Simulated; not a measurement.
Runs of the program on CrSBr. It takes space group Pmmn (No. 59, orthorhombic). Conventional cell: a = 3.540 Å, b = 4.755 Å, c = 8.394 Å, α = 90.00°, β = 90.00°, γ = 90.00°. Br (site symmetry mm2) has 2 Cr at 2.51 Å as nearest neighbours. Cr (site symmetry mm2) has 4 S at 2.39 to 2.42 Å and 2 Br at 2.51 Å as nearest neighbours. S (site symmetry mm2) has 4 Cr at 2.39 to 2.42 Å as nearest neighbours. The cell is a database's computed one.

```tsv
U	gap on the mesh (eV)	pressure (GPa)	moment (μB)	largest force (eV/Å)
Cr d U = 6 eV	0.33	5.1	6.00	0.47
Cr d U = 4 eV	0.56	(a)	6.00	0.28
Cr d U = 2 eV	(c)	1.7	6.00	0.13
Cr d U = 8 eV	none	7.2	6.00	0.70
Cr d U = 3 eV	(b)	2.5	6.00	0.20
```

Alike in all rows: task single point; level PBE+U; potentials or basis built-in PAW; spin collinear, ferromagnetic start; cell as given; k mesh 6 × 5 × 3; cutoff (eV) 420; smearing fermi-dirac 0.05 eV.

Problem. Estimate the missing entries.

Solution. (a) 3.3; (b) 0.65; (c) 0.71.

Caveats: the magnetic or orbital state may not be the lowest; only a ferromagnetic start was run, and an antiferromagnetic order may lie lower in energy; odd divisions of the mesh miss points on the zone boundary, where band edges often lie, so the gap on the mesh can be too wide (some runs).

A k mesh can miss the band edges, and the runs leave out spin-orbit coupling on Br.

A gap of «none» marks a metal or a gap under the smearing width.

Timing: 5 timed runs behind this (PBE+U single point; inputs of 6 atoms) needed 16 to 75 s of wall time each (median 17 s), on 2 threads of Intel Xeon Platinum 8259CL (Skylake/Cascade Lake). Launch command: `dft run input.yaml --threads 2 --pin off --max-ram 5632MiB --backend cpu --events-out ev --progress --plain --runs-dir out`. The hosts were shared, so the times are rough. The program was a development build.
